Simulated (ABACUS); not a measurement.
## TaC: single point with HLE16

Crystal: TaC.

```
Ta C
1.0
     0.00000    2.22300    2.22300
     2.22300    0.00000    2.22300
     2.22300    2.22300    0.00000
Ta C
1 1
Direct
  0.00000 0.00000 0.00000
  0.50000 0.50000 0.50000
```

```
Program             : ABACUS 3.10.1
Task                : single point
Functional          : HLE16
Potentials or basis : PseudoDojo NC SR 0.4.1 PBE standard
Cutoff              : 1116 eV
Density cutoff      : 4463 eV
Basis               : plane waves
k mesh              : 8 × 8 × 8
Occupations         : fermi-dirac, width 0.05 eV
Spin                : no spin polarisation
```

```yaml
Pressure: -58.1 GPa
Band_gap_on_the_k_mesh: none (metal or under the smearing width)
```

Levels at points of the mesh, in eV from the Fermi level:
```csv
k point,band 6,band 7,band 8,band 9,band 10,band 11,band 12,band 13
"(0.00, 0.00, 0.00)",-1.42,-1.42,-1.42,-0.74,-0.74,-0.74,0.27,0.27
"(0.50, 0.50, 0.50)",-8.63,-5.64,-5.64,2.28,2.28,3.31,5.57,9.16
"(0.50, 0.50, 0.00)",-4.81,-4.45,-2.00,-2.00,2.06,3.55,3.55,6.55
```

It took 7 s on 4 MPI ranks on Intel(R) Xeon(R) Platinum 8259CL CPU @ 2.50GHz (Skylake/Cascade Lake), with other jobs on the host, peak memory 0.32 GiB a rank.

Caveat: the cell as given lies far from equilibrium; the potentials were made for a functional far from this one; so large a pressure means that the cell lies far from this level's equilibrium, or that cutoff or potentials fall short; the potentials were made for another functional, which shifts forces and pressure. Spin-orbit coupling is left out, which matters for the levels of Ta.
